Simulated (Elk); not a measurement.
**TmN under changes of volume**

One of the cells (14.180 Å³/atom); the others are scaled copies at fixed shape and fractional positions:

```xyz
2
Lattice="0.0000 2.4204 2.4204 2.4204 0.0000 2.4204 2.4204 2.4204 0.0000" Properties=species:S:1:pos:R:3 pbc="T T T"
Tm    0.0000    0.0000    0.0000
N     2.4204    2.4204    2.4204
```

```yaml
Program: Elk 11.2.3 (patched build)
Functional: PBE
Potentials_or_basis: APW+lo converged
rgkmax: 10
k_mesh: 10 × 10 × 10
Occupations: fermi-dirac, width 0.05 eV
Spin: collinear spin, ferromagnetic start
Seed_fields_in_the_spheres: "[2.0, 0.0] a.u."
```

```tsv
volume (Å³/atom)	energy over the lowest point (meV/atom)	moment (μB per cell)
13.068	33.34	1.86
13.346	?	?
13.624	5.12	1.88
14.180	0.00	1.89
14.458	4.71	1.89
14.736	13.70	1.89
```

What does the run at 13.346 Å³/atom give?

Energy over the lowest point 16.02 meV/atom; moment 1.87 μB per cell.

Worked out: A Birch-Murnaghan fit of order 3 (a polynomial in V^(-2/3)) to the other rows has its minimum at 14.04 Å³/atom with B0 = V·E''(V) = 144 GPa and B' = 4.1. It gives 16.04 meV/atom at 13.346 Å³/atom, against the run's 16.02. A straight line through the other rows of the moment, of slope 0.018 μB per Å³/atom, gives 1.87 μB, against the run's 1.87.

Energies are extrapolated to zero smearing.

Caveats: no other magnetic states were tried; the magnetic or orbital state may not be the lowest; without U or exact exchange the f levels are misplaced, which can close gaps and shift moments and volumes.

Timing: 6 timed runs behind this (PBE equation of state; inputs of 2 atoms) took 1.8 to 2 min of wall time each (median 1.9 min), on 4 threads of Arm Neoverse V2. Launch command: `OMP_NUM_THREADS=4 elk`. The hosts were shared with other jobs.
